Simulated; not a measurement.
# CaNi2As2 (I4/mmm): equation of state, part 4 of 4

How stiff is CaNi2As2 (I4/mmm)? Energies and pressures are computed at volumes on both sides of the relaxed cell and fitted.

DFT PBE, scalar-relativistic, plane waves, PAW.

## (5) Volume × 1.040

Input file input.yaml:

```yaml
crystal:
  lattice:
    - [-2.0738289781, 2.0738289781, 5.0763203901]
    - [2.0738289781, -2.0738289781, 5.0763203901]
    - [2.0738289781, 2.0738289781, -5.0763203901]
  atoms:
    - { symbol: Ca, position: [0.0, 0.0, 0.0] }
    - { symbol: Ni, position: [0.75, 0.25, 0.5] }
    - { symbol: Ni, position: [0.25, 0.75, 0.5] }
    - { symbol: As, position: [0.36705433, 0.36705433, 0.0] }
    - { symbol: As, position: [0.63294567, 0.63294567, 0.0] }
basis:
  ecutwfc: 420
  ecutrho_ratio: 4
kpoints:
  mp_grid: { grid: [14, 14, 14] }
hamiltonian:
  xc: pbe
scf:
  occupations: { method: gaussian, width: 0.05 }
output:
  forces: true
  stress: true
  eigenvalues: true
relax:
  f_tol: 0.01
  max_steps: 40
  cell: { stress_tol: 0.1, fix: [volume] }
```

Started as:

```console
dft run input.yaml --threads 2 --pin off --max-ram 5120MiB --backend cpu --events-out ev --progress --plain --runs-dir out
```

Standard output:

```text
Warning: RAYON_NUM_THREADS=2 ignored (pool sized by the plan → 2); use --threads N
Engine: dft, aarch64-unknown-linux-gnu
Pseudopotentials: kind: paw
Pseudopotential: Ca, paw, valence charge 10, recommended cutoff 420 eV (normal), Ca.paw
Pseudopotential: Ni, paw, valence charge 18, recommended cutoff 420 eV (normal), Ni.paw
Pseudopotential: As, paw, valence charge 15, recommended cutoff 420 eV (normal), As.paw
Functional definition: PBE
  parameter kappa = 0.804
  parameter beta = 0.06672455060314922
  exchange = pbe_x(kappa = kappa, mu = beta*pi^2/3)
  correlation = pbe_c(beta = beta)
Crystal: 5 atoms, lattice volume = 87.328 Å³
Basis set: ecut = 420 eV, 1677 PW (Γ), exchange–correlation on 80×80×80 points (8 copies of the dense FFT grid, shifted against one another)
Bands: 46, of which v1, the nominal top of the filled ones, is band 38 counted from 1 (37 counted from 0)
Symmetry: 16 space group operations
Space group: I4/mmm (ITA 139), of the structure as read, at distance tolerance 4.4e-5 Å
k-points: 244 of 2744
Non-local potential: Ca, projectors of the file, l = 0: 3, l = 1: 2, l = 2: 2
Non-local potential: Ni, projectors of the file, l = 0: 3, l = 1: 2, l = 2: 3, l = 3: 1
Non-local potential: As, projectors of the file, l = 0: 2, l = 1: 2, l = 2: 3, l = 3: 1
PAW form: soft (Blöchl's): semilocal exchange-correlation on the pseudo side does not see the compensation charge
PAW one-centre angular grid: Ca, 110 points (default); XC on 64 Gauss nodes
PAW one-centre angular grid: Ni, 590 points (default); XC on 64 Gauss nodes
PAW one-centre angular grid: As, 590 points (default); XC on 64 Gauss nodes
Initial density: superposition of atomic densities (neutral atoms: chi_scale 0, normalization atom), corrected by the library's trained network
Initial wavefunctions: pseudopotential atomic-orbital guess
Functional: x = pbe(κ = 0.804, μ = 0.2195149727645171), c = pbe(β = 0.06672455060314922)
SCF iter   1: F=—  HF=-23211.878113 eV  |F-HF|=—  |Δ(HF+E_count)|=         —  Δρ=4.44e-3  dr2=1.71e-2  ethr=1.77e-3  ⟨swp⟩=6.9  Hψ=45172  notcnv=0  defer=82
preconditioner: auto → Kerker (q_TF=auto, 2.666 Å⁻¹)  [metal: Δε(μ)=0.005 eV  Ē_g=9.675 eV  σ=0.050 eV  W_gap=0.06  n_scr=32 (ndim 8)  ℏωp=24.5 eV  f_vac=0.000  D(μ)=2.72/eV (n_scr^D=14)]
SCF iter   2: F=—  HF=-23211.877713 eV  |F-HF|=—  |Δ(HF+E_count)|=   4.00e-4  Δρ=1.37e-3  dr2=1.51e-3  ethr=2.25e-5  ⟨swp⟩=1.9  Hψ=17322  notcnv=0  defer=284
SCF iter   3: F=—  HF=-23211.877558 eV  |F-HF|=—  |Δ(HF+E_count)|=   1.55e-4  Δρ=7.15e-4  dr2=6.92e-4  ethr=1.99e-6  ⟨swp⟩=2.0  Hψ=15865  notcnv=0  defer=284
SCF iter   4: F=—  HF=-23211.877509 eV  |F-HF|=—  |Δ(HF+E_count)|=   4.87e-5  Δρ=2.21e-4  dr2=7.79e-5  ethr=9.11e-7  ⟨swp⟩=1.7  Hψ=11491  notcnv=0  defer=284
SCF iter   5: F=—  HF=-23211.877502 eV  |F-HF|=—  |Δ(HF+E_count)|=   6.43e-6  Δρ=6.23e-5  dr2=2.75e-6  ethr=1.02e-7  ⟨swp⟩=2.0  Hψ=13964  notcnv=0  defer=284
SCF iter   6: F=—  HF=-23211.877502 eV  |F-HF|=—  |Δ(HF+E_count)|=   2.77e-7  Δρ=2.47e-5  dr2=5.24e-7  ethr=3.62e-9  ⟨swp⟩=2.0  Hψ=16639  notcnv=0  defer=284
SCF iter   7: F=-23211.877502 eV  HF=-23211.877502 eV  |F-HF|=1.46e-9  |Δ(HF+E_count)|=   5.06e-8  Δρ=8.64e-6  dr2=6.71e-8  ethr=1.32e-10  ⟨swp⟩=9.1  Hψ=52650  notcnv=0
SCF 1 converged in 7 iterations: F = -23211.877502 eV  dr2 = 6.71e-8
relax step   1: F+E_penalty+E_count = -23211.87750210 eV  Δ(F+E_penalty+E_count) = +0.000e0 eV  max|allowed force component| = 1.227e-1 eV/Å  Δτ_max = 0.0000 Å  P = -3.294 GPa  Ω = 87.328 Å³  fix = [volume]  reactions: volume -3.294 GPa  (7 SCF iters, dr2 threshold 1.00e-7 eV, accepted)
Initial density: handed on by an earlier stage of this run
Initial wavefunctions: those handed on with the density
iter 1 solved again at ethr=4.46e-7 eV; its pass at ethr=3.10e-3 eV (dr2=3.39e-4 eV) is discarded
SCF iter   1: F=—  HF=-23211.878845 eV  |F-HF|=—  |Δ(HF+E_count)|=         —  Δρ=7.55e-4  dr2=3.45e-4  ethr=4.46e-7  ⟨swp⟩=2.1  Hψ=46714  notcnv=0
preconditioner: auto → Kerker (q_TF=auto, 2.666 Å⁻¹)  [metal: Δε(μ)=0.002 eV  Ē_g=9.665 eV  σ=0.050 eV  W_gap=0.03  n_scr=32 (ndim 8)  ℏωp=24.5 eV  f_vac=0.000  D(μ)=2.73/eV (n_scr^D=14)]
SCF iter   2: F=—  HF=-23211.878815 eV  |F-HF|=—  |Δ(HF+E_count)|=   2.98e-5  Δρ=3.03e-4  dr2=6.07e-5  ethr=4.46e-7  ⟨swp⟩=1.0  Hψ=11228  notcnv=0
SCF iter   3: F=—  HF=-23211.878806 eV  |F-HF|=—  |Δ(HF+E_count)|=   8.53e-6  Δρ=1.18e-4  dr2=1.07e-5  ethr=7.99e-8  ⟨swp⟩=2.1  Hψ=13116  notcnv=0
SCF iter   4: F=—  HF=-23211.878805 eV  |F-HF|=—  |Δ(HF+E_count)|=   1.22e-6  Δρ=2.29e-5  dr2=6.40e-7  ethr=1.40e-8  ⟨swp⟩=2.0  Hψ=13582  notcnv=0
iter 5 did not close the SCF: its close was put off for the readings that it lacked (scf_convergence_deferred on its scf_iter line)
SCF iter   5: F=-23211.878805 eV  HF=-23211.878805 eV  |F-HF|=2.05e-8  |Δ(HF+E_count)|=   1.42e-7  Δρ=5.71e-6  dr2=4.94e-8  ethr=8.43e-10  ⟨swp⟩=2.0  Hψ=14357  notcnv=0
SCF iter   6: F=-23211.878805 eV  HF=-23211.878805 eV  |F-HF|=5.78e-9  |Δ(HF+E_count)|=   2.45e-9  Δρ=2.89e-6  dr2=1.02e-8  ethr=6.50e-11  ⟨swp⟩=2.0  Hψ=37218  notcnv=0
SCF 2 converged in 6 iterations: F = -23211.878805 eV  dr2 = 1.02e-8
relax step   2: F+E_penalty+E_count = -23211.87880493 eV  Δ(F+E_penalty+E_count) = -1.303e-3 eV  max|allowed force component| = 5.461e-2 eV/Å  Δτ_max = 0.0069 Å  P = -3.124 GPa  Ω = 87.328 Å³  energy of the carried Pulay correction = +5.881e-16 eV  fix = [volume]  reactions: volume -3.124 GPa  (6 SCF iters, dr2 threshold 5.00e-7 eV, accepted)
iter 1 solved again at ethr=2.92e-7 eV; its pass at ethr=3.10e-3 eV (dr2=2.22e-4 eV) is discarded
SCF iter   1: F=—  HF=-23211.879160 eV  |F-HF|=—  |Δ(HF+E_count)|=         —  Δρ=6.06e-4  dr2=2.25e-4  ethr=2.92e-7  ⟨swp⟩=2.1  Hψ=46508  notcnv=0
preconditioner: auto → Kerker (q_TF=auto, 2.666 Å⁻¹)  [metal: Δε(μ)=0.006 eV  Ē_g=9.668 eV  σ=0.050 eV  W_gap=0.07  n_scr=32 (ndim 8)  ℏωp=24.5 eV  f_vac=0.000  D(μ)=2.74/eV (n_scr^D=14)]
SCF iter   2: F=—  HF=-23211.879143 eV  |F-HF|=—  |Δ(HF+E_count)|=   1.69e-5  Δρ=2.44e-4  dr2=4.08e-5  ethr=2.92e-7  ⟨swp⟩=1.0  Hψ=11226  notcnv=0
SCF iter   3: F=—  HF=-23211.879132 eV  |F-HF|=—  |Δ(HF+E_count)|=   1.08e-5  Δρ=9.59e-5  dr2=7.21e-6  ethr=5.37e-8  ⟨swp⟩=2.0  Hψ=13050  notcnv=0
SCF iter   4: F=—  HF=-23211.879131 eV  |F-HF|=—  |Δ(HF+E_count)|=   8.77e-7  Δρ=1.96e-5  dr2=4.90e-7  ethr=9.49e-9  ⟨swp⟩=2.0  Hψ=13628  notcnv=0
iter 5 did not close the SCF: its close was put off for the readings that it lacked (scf_convergence_deferred on its scf_iter line)
SCF iter   5: F=-23211.879131 eV  HF=-23211.879131 eV  |F-HF|=1.30e-8  |Δ(HF+E_count)|=   1.14e-7  Δρ=4.98e-6  dr2=3.61e-8  ethr=6.45e-10  ⟨swp⟩=2.0  Hψ=14333  notcnv=0
SCF iter   6: F=-23211.879131 eV  HF=-23211.879131 eV  |F-HF|=3.16e-9  |Δ(HF+E_count)|=   1.51e-9  Δρ=2.43e-6  dr2=7.42e-9  ethr=4.75e-11  ⟨swp⟩=2.2  Hψ=38409  notcnv=0
SCF 3 converged in 6 iterations: F = -23211.879131 eV  dr2 = 7.42e-9
relax step   3: F+E_penalty+E_count = -23211.87913116 eV  Δ(F+E_penalty+E_count) = -3.262e-4 eV  max|allowed force component| = 6.373e-4 eV/Å  Δτ_max = 0.0055 Å  P = -2.983 GPa  Ω = 87.328 Å³  energy of the carried Pulay correction = -2.698e-18 eV  fix = [volume]  reactions: volume -2.983 GPa  (6 SCF iters, dr2 threshold 1.86e-7 eV, accepted)
Initial wavefunctions: pseudopotential atomic-orbital guess (no wavefunctions were taken with the density)
iter 1 solved again at ethr=1.99e-6 eV; its pass at ethr=3.10e-3 eV (dr2=1.51e-3 eV) is discarded
SCF iter   1: F=—  HF=-23211.879133 eV  |F-HF|=—  |Δ(HF+E_count)|=         —  Δρ=3.00e-6  dr2=1.09e-8  ethr=1.99e-6  ⟨swp⟩=2.1  Hψ=68295  notcnv=0
eigensolver tolerance schedule: the retry pair's looser diagonalisation over-reported the residual by 138845.86 of it (diagonalisation noise at an unbounded share of the residual, at the tolerance the schedule requests for it); recorded, not acted on — ethr = c·dr2/N_el stays at c = 1.0e-1
preconditioner: auto → Kerker (q_TF=auto, 2.666 Å⁻¹)  [metal: Δε(μ)=0.006 eV  Ē_g=9.669 eV  σ=0.050 eV  W_gap=0.07  n_scr=32 (ndim 8)  ℏωp=24.5 eV  f_vac=0.000  D(μ)=2.74/eV (n_scr^D=14)]
SCF iter   2: F=—  HF=-23211.879132 eV  |F-HF|=—  |Δ(HF+E_count)|=   1.27e-6  Δρ=2.05e-6  dr2=4.68e-9  ethr=1.43e-11  ⟨swp⟩=3.8  Hψ=30887  notcnv=0
SCF iter   3: F=—  HF=-23211.879132 eV  |F-HF|=—  |Δ(HF+E_count)|=  9.46e-11  Δρ=9.11e-7  dr2=1.52e-9  ethr=6.15e-12  ⟨swp⟩=1.0  Hψ=11224  notcnv=0
SCF iter   4: F=—  HF=-23211.879132 eV  |F-HF|=—  |Δ(HF+E_count)|=  9.46e-11  Δρ=3.69e-7  dr2=2.63e-10  ethr=2.00e-12  ⟨swp⟩=2.3  Hψ=17058  notcnv=0
iter 5 did not close the SCF: its close was put off for the readings that it lacked (scf_convergence_deferred on its scf_iter line)
SCF iter   5: F=-23211.879132 eV  HF=-23211.879132 eV  |F-HF|=5.82e-11  |Δ(HF+E_count)|=  3.27e-11  Δρ=2.83e-7  dr2=5.85e-11  ethr=1.00e-12  ⟨swp⟩=1.0  Hψ=11224  notcnv=0
SCF iter   6: F=-23211.879132 eV  HF=-23211.879132 eV  |F-HF|=1.09e-11  |Δ(HF+E_count)|=  1.09e-11  Δρ=9.24e-8  dr2=1.08e-11  ethr=1.00e-12  ⟨swp⟩=3.0  Hψ=37662  notcnv=0
SCF 4 converged in 6 iterations: F = -23211.879132 eV  dr2 = 1.08e-11
relax step   4: F+E_penalty+E_count = -23211.87913186 eV  Δ(F+E_penalty+E_count) = -6.999e-7 eV  max|allowed force component| = 6.156e-4 eV/Å  Δτ_max = 0.0000 Å  P = -2.983 GPa  Ω = 87.328 Å³  fix = [volume]  reactions: volume -2.983 GPa  stress off target by 1.03e-3 GPa on what of the cell is left free  SCF on the basis re-selected at this cell (its energy is not comparable with the rows above)  (6 SCF iters)
basis re-selected at this cell: Δ(F+E_penalty+E_count) = -6.999e-7 eV, ΔP = -0.000 GPa vs the last step (what re-selecting the basis moved, of the pressure what is left beyond the Pulay correction that the steps carried, after the strain that the cell walked since its last selection, with what the two solves' SCF thresholds leave and, on support functions, any second-order correction that the steps lacked; it is no measure of the basis error at this ecutwfc). This SCF's stress stands 1.03e-3 GPa from its target on what of the cell is left free (relax.cell.stress_tol is 1.00e-1 GPa) and its largest allowed force component is 6.16e-4 eV/Å (relax.f_tol is 1.00e-2 eV/Å): within both
SCF converged after 6 iterations
Free energy (F): -23211.879132 eV
Harris-Foulkes:  -23211.879132 eV  (|F-HF|=1.09e-11)
Internal energy: -23211.875709 eV  (E = F + TS)
E sigma→0 (E₀):  -23211.877420 eV
Entropy (-TS):   -0.003423 eV (-0.685 meV/atom)
Fermi energy:    12.570668 eV
--- Per-component energies (eV) ---
  E_band       = -1268.386598
  E_kinetic    = 1053.853484
  E_local      = -13472.214355  (includes V_loc(G=0)·N_el)
  E_nonlocal   = 6.449028
  E_hartree    = 6183.343142
  E_xc         = -465.468414
  E_vxc        = -548.892390  (∫ρ·V_xc dr)
  E_paw        = -7800.967024  (= ΣΔE_a)
  E_vpaw       = -674.269867  (= ΣTr[D̂ρ^β])
  E_aug_tail   = 0.001022  (compensation charges beyond the density's cutoff)
  E_ewald      = -8716.872593
  E_smearing   = -0.003423  (= −TS)
  E_closure    = -0.000000  (closes the sum)
  Σ components = -23211.879132   (vs F -23211.879132, Δ=0.00e0)
--- Forces (eV/Å), atoms counted from 1 ---
  atom   1  Ca     0.00000000     0.00000000     0.00000000
  atom   2  Ni     0.00000000     0.00000000     0.00000000
  atom   3  Ni     0.00000000     0.00000000     0.00000000
  atom   4  As    -0.00000000     0.00000000    -0.00061562
  atom   5  As     0.00000000     0.00000000     0.00061562
  max |Σ_I F_I| component: 1.47e-17 eV/Å
--- Stress (GPa, compression-positive) ---
       -2.983960       0.000000      -0.000000
        0.000000      -2.983960      -0.000000
        0.000000       0.000000      -2.982422
  P = ⅓ Tr σ = -2.9834 GPa (-29.834 kbar)
--- Band table (eV; the first three rows and the last of 244) ---
  k-point 0: bands = ["-90.4895", "-90.4873", "-50.9209", "-50.9177", "-50.9140", "-50.9140", "-50.8972", "-50.8972", "-28.5470", "-23.3745", "-23.3447", "-23.3447", "-23.3325", "-23.3325", "-23.3313", "-23.2773", "-23.2770", "-23.2688", "-23.2657", "-9.5708", "-9.5708", "-9.5552", "-0.5231", "2.2446", "6.5878", "8.8593", "8.8593", "9.4405", "9.4653", "9.4653", "9.9203", "10.9828", "11.0465", "11.2305", "11.3802", "11.3802", "11.7646", "13.3299", "13.4198", "13.4198", "14.7420", "15.4030", "15.6427", "16.1637", "16.8406", "17.3837"]
  k-point 1: bands = ["-90.4895", "-90.4874", "-50.9208", "-50.9178", "-50.9141", "-50.9132", "-50.8981", "-50.8971", "-28.5468", "-23.3745", "-23.3448", "-23.3447", "-23.3326", "-23.3325", "-23.3312", "-23.2772", "-23.2769", "-23.2688", "-23.2657", "-9.5739", "-9.5729", "-9.5545", "-0.4648", "2.2333", "6.6359", "8.7170", "8.8547", "9.2819", "9.4608", "9.5012", "9.9537", "10.9641", "11.0445", "11.1914", "11.2685", "11.3384", "11.8539", "12.7841", "13.1283", "14.0987", "15.1139", "15.3923", "15.9914", "16.3579", "16.8468", "17.3882"]
  k-point 2: bands = ["-90.4893", "-90.4875", "-50.9206", "-50.9180", "-50.9144", "-50.9106", "-50.9007", "-50.8969", "-28.5461", "-23.3745", "-23.3452", "-23.3448", "-23.3327", "-23.3323", "-23.3311", "-23.2771", "-23.2767", "-23.2687", "-23.2659", "-9.5821", "-9.5790", "-9.5528", "-0.2996", "2.2035", "6.7479", "8.4048", "8.8188", "8.8405", "9.5220", "9.5903", "10.0284", "10.9304", "11.0182", "11.0928", "11.1223", "11.2314", "11.9442", "12.3287", "12.7314", "14.9182", "15.4306", "15.5235", "16.7343", "16.8887", "16.9297", "17.1743"]
  k-point 243: bands = ["-90.4895", "-90.4873", "-50.9209", "-50.9177", "-50.9141", "-50.9141", "-50.8972", "-50.8972", "-28.5469", "-23.3752", "-23.3463", "-23.3463", "-23.3309", "-23.3309", "-23.3305", "-23.2784", "-23.2759", "-23.2674", "-23.2671", "-9.5710", "-9.5710", "-9.5630", "0.5465", "0.5608", "7.5777", "9.0306", "9.0306", "9.1158", "9.1158", "9.6560", "9.9370", "10.6185", "11.2332", "11.4215", "11.4215", "11.7645", "12.7533", "12.9502", "13.5315", "14.2752", "14.5650", "14.5650", "16.0998", "16.3425", "16.7092", "16.7092"]
--- Relaxed structure (3 steps of the walk, 3 accepted, 1 SCFs on fresh bases) ---
  F+E_penalty+E_count = -23211.87913186 eV   max|allowed force component| = 6.156e-4 eV/Å   (the final SCF, on the basis selected at the relaxed cell)
  cell:  # Å, volume = 87.3283 Å³
    - [-2.072340369977958, 2.072340369977958, 5.083615876814165]
    - [2.072340369977958, -2.072340369977958, 5.083615876814165]
    - [2.072340369977958, 2.072340369977958, -5.083615876814165]
  atoms:
    - { symbol: Ca, position: [-1.708642621691015e-20, -1.7086426216910285e-20, -1.0098521900989667e-34] }
    - { symbol: Ni, position: [0.7499999999999999, 0.24999999999999994, 0.49999999999999994] }
    - { symbol: Ni, position: [0.24999999999999994, 0.7499999999999999, 0.49999999999999994] }
    - { symbol: As, position: [0.36583668852140144, 0.36583668852140144, 3.0430042642724683e-35] }
    - { symbol: As, position: [0.6341633114785984, 0.6341633114785984, -3.430236298937266e-35] }
```

It took 2 min on 2 threads of Arm Neoverse V1, shared host; peak memory 0.93 GiB.

Relaxation path:

| step | energy from step 1 (meV/atom) | largest force component (eV/Å) | pressure (GPa) | volume (Å³/atom) |
| --- | --- | --- | --- | --- |
| 1 | 0.0 | 0.123 | -3.29 | 17.466 |
| 2 | -0.3 | 0.055 | -3.12 | 17.466 |
| 3 | -0.3 | 0.001 | -2.98 | 17.466 |
| 4 | -0.3 | 0.001 | -2.98 | 17.466 |

Step 1 is the start. Step 4 repeats the geometry before it on a plane-wave basis chosen anew for the final cell, which leaves the energy as it was. The run keeps the 16 symmetry operations that it found, so it can't reach a distortion that breaks them.

Result: volume 17.466 Å³/atom, pressure -2.98 GPa, metallic.

## (6) The fit

Energies have the smearing extrapolated to zero and count from the lowest point.

| volume (Å³/atom) | energy (meV/atom) | pressure (GPa) | gap (eV) |
| --- | --- | --- | --- |
| 16.122 | 7.71 | 3.88 | metal |
| 16.458 | 1.80 | 1.80 | metal |
| 16.794 | 0.00 | -0.01 | metal |
| 17.130 | 1.75 | -1.61 | metal |
| 17.466 | 6.61 | -2.98 | metal |

volume (Å³/atom), energy (meV/atom) and a bar:
```
    16.12        7.7 ##############################
    16.46        1.8 #######
    16.79        0.0 
    17.13        1.8 #######
    17.47        6.6 ##########################
```

## (7) Results

What follows sums up all 4 parts.

| quantity | value |
| --- | --- |
| V0 | 16.789 Å³/atom |
| B0 | 85 GPa |
| B0′ | 5.9 |
| scatter of the fit | 0.001 meV/atom |

What this shows: A third-order Birch–Murnaghan fit puts the minimum at 16.79 Å³/atom with a bulk modulus of 85 GPa. One per cent of compression takes about 0.85 GPa. These are values at 0 K without zero-point motion. Spin polarisation wasn't allowed in this run.
